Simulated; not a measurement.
Input and command of a calculation (plane waves; scalar-relativistic PAW potentials unless the input names others):

```yaml
crystal:
  lattice:
    - [5.1587205479, 0.0, 0.0]
    - [0.0, 5.1587205479, 0.0]
    - [0.0, 0.0, 5.1587205479]
  atoms:
    - { symbol: Sr, position: [0.0, 0.0, 0.0], spin: 2.0 }
    - { symbol: Pb, position: [0.0, 0.5, 0.5] }
    - { symbol: Pb, position: [0.5, 0.0, 0.5] }
    - { symbol: Pb, position: [0.5, 0.5, 0.0] }
basis:
  ecutwfc: 420
kpoints:
  mp_grid: { grid: [8, 8, 8] }
hamiltonian:
  xc: pbe
scf:
  occupations: { method: gaussian, width: 0.1 }
  max_iter: 80
output:
  forces: true
  eigenvalues: true
  stress: true
```

```bash
dft run input.yaml --threads 1 --pin off --max-ram 1331MiB --backend cpu --events-out ev --progress --plain --runs-dir out
```

Will this input run?

The program refuses it, because of a moment without spin polarisation (crystal.atoms[0].spin: not typed → 2.0). Without that key it is accepted.

Abridged log:
```
Error: inconsistent input (magnetization.spin_polarized): false but per-atom `spin:`, `per_species`, `initial_magnetization`, `magnetic_field`, or `spin_locking` is set
```